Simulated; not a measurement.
**Debugging a calculation of Ta$_{2}$Si**

Intended: Ta$_{2}$Si, PBE, plane waves and PAW. The input:

```yaml
crystal:
  lattice:
    - [-3.0877629443, 3.0877629443, 2.5236412193]
    - [3.0877629443, -3.0877629443, 2.5236412193]
    - [3.0877629443, 3.0877629443, -2.5236412193]
  atoms:
    - { symbol: Ta, position: [0.6791573653, 0.8327336137, 0.5467015845] }
    - { symbol: Ta, position: [0.8969557871, 0.3557195858, 0.2074366355] }
    - { symbol: Ta, position: [0.3321604681, 0.1098801683, 0.4719505139] }
    - { symbol: Ta, position: [0.2107309688, 0.6745783704, 0.8558239124] }
    - { symbol: Si, position: [0.2311802612, 0.2473158353, -0.0188088069] }
    - { symbol: Si, position: [0.7413263448, 0.7464247134, -0.0390794601] }
basis:
  ecutwfc: 420
kpoints:
  mp_grid: { grid: [6, 6, 6] }
hamiltonian:
  xc: pbe
scf:
  occupations: { method: gaussian, width: 0.1 }
output:
  forces: true
  stress: true
  eigenvalues: true
relax:
  adjacent_minimum: "off"
  f_tol: 0.005
  max_steps: 3
  cell: { stress_tol: 0.05 }
```

Command:

```bash
dft run input.yaml --threads 1 --pin off --max-ram 2560MiB --backend cpu --events-out ev --progress --plain --runs-dir out
```

From the log (HF is the Harris–Foulkes energy, dr2 the density residual in eV):

```text
Space group: P1 (ITA 1), of the structure as read, at distance tolerance 4.6e-5 Å
k-points: 112 of 216 (time reversal used)
Initial density: superposition of atomic densities, corrected by the library's trained network
SCF iter   1: HF=-41001.578229 eV  Δρ=4.99e-3  dr2=2.26e-2
SCF iter   2: HF=-41001.575419 eV  Δρ=2.95e-3  dr2=7.43e-3
SCF iter   3: HF=-41001.574112 eV  Δρ=6.71e-4  dr2=9.39e-4
SCF iter   4: HF=-41001.573976 eV  Δρ=1.98e-4  dr2=5.23e-5
   ...
SCF 1 converged in 7 iterations: F = -41001.573966 eV  dr2 = 9.17e-8
relax step   1: F+E_penalty+E_count = -41001.57396568 eV  Δ(F+E_penalty+E_count) = +0.000e0 eV  max|allowed force component| = 6.590e0 eV/Å  Δτ_max = 0.0000 Å  P = +12.290 GPa  Ω = 96.244 Å³  (7 SCF iters, dr2 threshold 1.00e-7 eV, accepted)
Crystal: 6 atoms, lattice volume = 96.467 Å³
Basis set: ecut = 420 eV, 1935 PW (Γ), exchange–correlation on 72×72×72 points (8 copies of the dense FFT grid, shifted against one another)
Initial density: handed on by an earlier stage of this run
SCF 2 converged in 7 iterations: F = -41003.804275 eV  dr2 = 2.02e-7
relax step   2: F+E_penalty+E_count = -41003.80427453 eV  Δ(F+E_penalty+E_count) = -2.230e0 eV  max|allowed force component| = 1.379e0 eV/Å  Δτ_max = 0.1944 Å  P = +3.051 GPa  Ω = 96.467 Å³  energy of the carried Pulay correction = -8.028e-5 eV  (7 SCF iters, dr2 threshold 6.00e-7 eV, accepted)
Crystal: 6 atoms, lattice volume = 97.522 Å³
SCF iter   8: HF=-41004.003282 eV  Δρ=1.22e-6  dr2=2.75e-9
SCF iter   9: HF=-41004.003282 eV  Δρ=3.22e-7  dr2=2.37e-10
SCF iter  10: F=-41004.003282 eV  HF=-41004.003282 eV  Δρ=8.18e-8  dr2=1.35e-11
SCF 3 converged in 10 iterations: F = -41004.003282 eV  dr2 = 1.35e-11
relax step   3: F+E_penalty+E_count = -41004.00328221 eV  Δ(F+E_penalty+E_count) = -1.990e-1 eV  max|allowed force component| = 8.016e-2 eV/Å  Δτ_max = 0.0926 Å  P = -0.165 GPa  Ω = 97.522 Å³  energy of the carried Pulay correction = -4.576e-4 eV  (10 SCF iters, accepted)
Step failed. What follows is not a result of the run: it is the report of the last solve that finished, which converged after 10 SCF iterations.
Free energy (F): -41004.003282 eV
E sigma→0 (E₀):  -41003.997485 eV
Entropy (-TS):   -0.011594 eV (-1.932 meV/atom)
Fermi energy:    17.286853 eV
--- Forces (eV/Å), atoms counted from 1 ---
  atom   1  Ta    -0.03653652     0.01090941     0.01115783
  atom   2  Ta    -0.06177413    -0.03046238    -0.01814991
  atom   3  Ta     0.08015650    -0.05105024     0.01260034
  atom   4  Ta     0.06321838     0.05567287     0.00687861
  atom   5  Si    -0.03487614     0.00416771    -0.00717358
  atom   6  Si    -0.01018796     0.01076289    -0.00531331
--- Stress (GPa, compression-positive) ---
        0.134746      -0.226017       0.223035
       -0.226017      -0.434906      -0.003161
        0.223035      -0.003161      -0.365814
  P = ⅓ Tr σ = -0.2220 GPa (-2.220 kbar)
```

**Question.** Which fault does the input hold?
A. A relaxation cut at too few steps
B. No spin polarisation on a magnet
C. A smearing that washes the moments out
D. A functional's name that the program doesn't know
E. One k-point for a metal

**Answer.** A. Forces or stress still stood over their tolerances at the last step allowed. The cure is more steps.

Mended input, as a difference:

```diff
 relax:
-  max_steps: 3
+  max_steps: 100
```

The mended run converges, with a largest force of 0.003 eV/Å, no gap.

The mended run took 3.4 min on 1 thread of Intel(R) Xeon(R) Processor @ 2.70GHz, with other jobs on the host, peak memory 0.58 GiB.